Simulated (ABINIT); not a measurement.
Crystal: MnAu.

```xyz
2
Lattice="3.2078 0.0000 0.0000 0.0000 3.2078 0.0000 0.0000 0.0000 3.2078" Properties=species:S:1:pos:R:3 pbc="T T T"
Au    0.0000    0.0000    0.0000
Mn    1.6039    1.6039    1.6039
```

The cell comes from a database or a generator and needn't be the stable form of this composition.

Alike in all runs: program ABINIT 10.8.3 (patched build); functional PBE; potentials or basis JTH PAW PBE v2.0; cutoff 707 eV; k mesh 6 × 6 × 6; occupations fermi-dirac, width 0.05 eV.

The same cell was started in several ways:

```csv
start,free energy over the lowest (meV/atom),net moment (μB),site or absolute moments (μB),gap
no spin polarisation,780.7,-,-,none (metal or under the smearing width)
"collinear spin, ferromagnetic start of up to 5 μB",0.0,4.09,Au +0.08; Mn +3.78,none (metal or under the smearing width)
"collinear spin, ferromagnetic start of up to 4 μB",0.0,4.09,Au +0.08; Mn +3.78,none (metal or under the smearing width)
```

Allowing spin polarisation gains 781 meV/atom. A still lower state may exist.

Cost: 3 timed runs behind this (PBE single point; inputs of 2 atoms) needed 34 to 71 s of wall time each, on one thread of Arm Neoverse V1. Launch command: `abinit run.abi > log 2>&1`. The hosts were shared, so the times are rough.
